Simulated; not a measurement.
# Si on a B site in BN

Level of theory: DFT PBE, scalar-relativistic, plane waves, PAW. (420 eV cutoff, 2×2×2 k-mesh, Gaussian smearing of 0.01 eV, collinear spin in charge 0 alone)

Host crystal, relaxed:

```yaml
crystal:
  lattice:
    - [0.00000, 1.81233, 1.81233]
    - [1.81233, 0.00000, 1.81233]
    - [1.81233, 1.81233, 0.00000]
  atoms:
    - { symbol: B, position: [0.00000, 0.00000, 0.00000] }
    - { symbol: N, position: [0.75000, 0.75000, 0.75000] }
```

Supercell of 54 atoms, rows in host cell vectors: -3 0 3; 0 -3 3; 0 0 3. Atoms relax at the host's cell from a start displaced at random by 0.06 Å near the defect, so other minima may exist. The cell is small, so energies carry finite-size errors of tenths of an eV. The host's Kohn–Sham gap is 4.46 eV. Atoms are taken from and returned to the elements' standard states. Charged cells are corrected for image charges with the computed static dielectric tensor (mean 7.0) and aligned with the host's potential at far atoms (alignment terms reach 0.23 eV). No band-filling term is added, and the Fermi level counts from the host's valence band top.

Starting moments were lost in some runs.

Defect: Si on a B site set at (0.000, 0.000, 0.000) of the host cell. Before relaxation its nearest neighbours are 4 N at 1.57 Å.

```tsv
charge	E_f at the valence band top (eV)	over the neutral state (eV)	moment (μB)	largest move (Å)	atoms near the site
+1	1.03	-4.08	0.00	0.12	4 N at 1.69 Å
0	5.11	0.00	0.00	0.12	3 N at 1.69 Å, 1 N at 1.70 Å
```

Among the charges computed the stable one is +1 at the valence band top, changing to 0 at 4.08 eV. In charge 0 the cell has partly filled bands: a level of the defect may be part filled, the carrier may sit in the host's bands, or levels may cross between the k points, so transitions that involve it are doubtful.

Cost: 3 runs of about 19 core-minutes in all, on Intel Xeon Processor @ 2.10GHz (Emerald Rapids) (shared hosts).